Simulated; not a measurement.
# Te2Pd (Merenskyite): density of states with PBEsol+U

The system is Te2Pd (Merenskyite).

```
Te Pd
1.0
     4.03650    0.00000    0.00000
    -2.01825    3.49571    0.00000
     0.00000    0.00000    5.12620
Te Pd
2 1
Direct
  0.66667 0.33333 0.75000
  0.33333 0.66667 0.25000
  0.00000 0.00000 0.00000
```

```yaml
Program: an electronic-structure code
Task: density of states
Functional: PBEsol
Potentials_or_basis: all-electron LAPW, scalar-relativistic
Cutoff: 265 eV (chosen from the basis error)
Basis_error_allowed: 0.002 eV/atom
k_mesh: 8 × 8 × 5
Occupations: fermi-dirac, width 0.05 eV
Spin: no spin polarisation
Hubbard_terms: Pd d U = 6 eV
```

```yaml
Pressure: 2.5 GPa
Largest_force: 0.831 eV/Å
Band_gap_on_the_k_mesh: none (metal or under the smearing width)
```

Forces in eV/Å, atoms in the order of the input:
```
Te   0.000  0.000 -0.831
Te   0.000  0.000  0.831
Pd   0.000  0.000  0.000
```

Stress tensor (GPa, compression positive):
```
3.46 0.00 0.00
0.00 3.46 0.00
0.00 0.00 0.68
```

Levels at points of the mesh, in eV from the Fermi level:
```
            k point  band 35  band 36  band 37  band 38  band 39  band 40  band 41  band 42
 (0.00, 0.00, 0.00)    -3.27     0.01     0.01     0.77     0.77     1.90     3.14     5.51
(0.00, -0.50, 0.00)    -3.33    -3.05    -2.99    -2.80     0.08     2.42     4.05     6.11
```

States per cell in windows of 1 eV (zero at the Fermi level; states under -8 eV left out):
| from (eV) | total |
| --- | --- |
| -8.0 | 0.06 |
| -7.0 | 3.51 |
| -6.0 | 5.38 |
| -5.0 | 1.85 |
| -4.0 | 2.11 |
| -3.0 | 2.02 |
| -2.0 | 1.77 |
| -1.0 | 1.19 |
| 0.0 | 1.66 |
| 1.0 | 2.12 |
| 2.0 | 0.33 |
| 3.0 | 0.02 |
| 4.0 | 1.22 |
| 5.0 | 2.12 |

It took 53 s on 2 threads of Intel(R) Xeon(R) Processor @ 2.50GHz (Skylake/Cascade Lake), with other jobs on the host, peak memory 0.54 GiB.

Caveat: U is the effective U less J, on atomic orbitals that reach past the spheres; the cell's inner coordinates are idealised or old, which leaves forces on the atoms; U without spin polarisation on a metal has little footing; the U is typed as a test and isn't derived for this compound. Spin-orbit coupling is left out, which matters for the levels of Te.
